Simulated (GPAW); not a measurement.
Runs of GPAW 26.7.0 on Te. The structure is trigonal, space group R-3m (No. 166). Conventional cell: a = 4.612 Å, b = 4.612 Å, c = 5.073 Å, α = 90.00°, β = 90.00°, γ = 120.00°. Te (site symmetry -3m) is surrounded by 6 Te at 3.15 Å. This isn't the form of Te at room conditions, which is trigonal, of chains.

```tsv
level	potentials or basis	eigensolver	gap on the mesh (eV)	pressure (GPa)	relaxed volume (Å³/atom)
LDA	the program's PAW data sets (release 1.2.1) made for this functional, pw	-	none	0.0	(b)
PBEsol	PAW data sets generated in the run's folder for this functional, pw	-	none	0.0	30.85
revPBE	the program's PAW data sets (release 1.2.1) made for this functional, pw	-	none	-0.1	33.32
RPBE	the program's PAW data sets (release 1.2.1) made for this functional, pw	-	none	0.0	(a)
BLYP	PAW data sets generated in the run's folder for this functional, pw	davidson	none	0.0	35.64
PBE	GPAW PAW data sets (gpaw-data 1.2.1), pw	-	none	0.0	32.63
```

Alike in all rows: task relaxation of cell and atoms; no spin polarisation; cell relaxed; k mesh 9 × 9 × 9; cutoff (eV) 600; smearing fermi-dirac 0.05 eV.

Question: Estimate the missing entries.

Answer: (a) 33.54; (b) 30.29.

Caveats: the real-space grid changes only in steps as the cell moves.

A k mesh can miss the band edges, and the runs leave out spin-orbit coupling on Te.

A gap of «none» marks a metal or a gap under the smearing width.

Wall-clock times: PBEsol cell relaxation, 28 s; LDA cell relaxation, 28 s; PBE cell relaxation, 66 s; revPBE cell relaxation, 66 s; RPBE cell relaxation, 74 s; BLYP cell relaxation, 90 s. They ran on one thread of Arm Neoverse V1 or Arm Neoverse V2. This isn't a like-for-like benchmark. The hosts were shared with other jobs, which can slow a run.
